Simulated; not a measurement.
The system is TaRu.

```xyz
2
Lattice="1.6541 -2.3416 0.0000 1.6541 2.3416 0.0000 0.0000 0.0000 4.1624" Properties=species:S:1:pos:R:3 pbc="T T T"
Ta    1.6541    0.0000    2.0812
Ru    0.0000    0.0000    0.0000
```

The cell comes from a database or a generator and needn't be the stable form of this composition.

Base run:

- Program: an electronic-structure code
- Functional: PBEsol
- Potentials or basis: all-electron PAW datasets made for the crystal
- Cutoff: 280 eV
- Density cutoff: 1120 eV
- k mesh: 10 × 10 × 7
- Occupations: fermi-dirac, width 0.05 eV
- Spin: no spin polarisation

Its results: pressure -8.7 GPa.

Problem. After a change of settings the same cell gave: pressure -0.1 GPa. Which change was it?
A. potentials or basis from all-electron PAW datasets made for the crystal to all-electron LAPW, non-relativistic; cutoff from 280 eV to 294 eV; density cutoff from 1120 eV to 1175 eV
B. potentials or basis from all-electron PAW datasets made for the crystal to all-electron LAPW, scalar-relativistic; cutoff from 280 eV to 296 eV; density cutoff from 1120 eV to 1184 eV; occupations from fermi-dirac, width 0.05 eV to gaussian, width 0.1 eV
C. potentials or basis from all-electron PAW datasets made for the crystal to all-electron LAPW, inner shells corrected to Dirac's equation; cutoff from 280 eV to 296 eV; density cutoff from 1120 eV to 1184 eV
D. potentials or basis from all-electron PAW datasets made for the crystal to all-electron LAPW, scalar-relativistic; cutoff from 280 eV to 296 eV; density cutoff from 1120 eV to 1184 eV

Solution. A.

Caveats: relativity is left out, which matters for the heavier elements (some runs).

Not every run made on this cell is shown here.

Run times: 6 timed runs behind this (inputs of 2 atoms) took 56 to 90 s of wall time each (median 77 s), on one thread of various Arm Neoverse and Intel Xeon processors. Of these: PBEsol single point (2 runs), 56 to 72 s each; PBEsol band structure (3 runs), 56 to 90 s each. Launch command: `dft run input.yaml --threads 1 --pin off --max-ram 3072MiB --backend cpu --events-out ev --progress --plain --runs-dir out`. Each time covers all that its run computed. The hosts were shared, so the times are rough. The program was a development build.
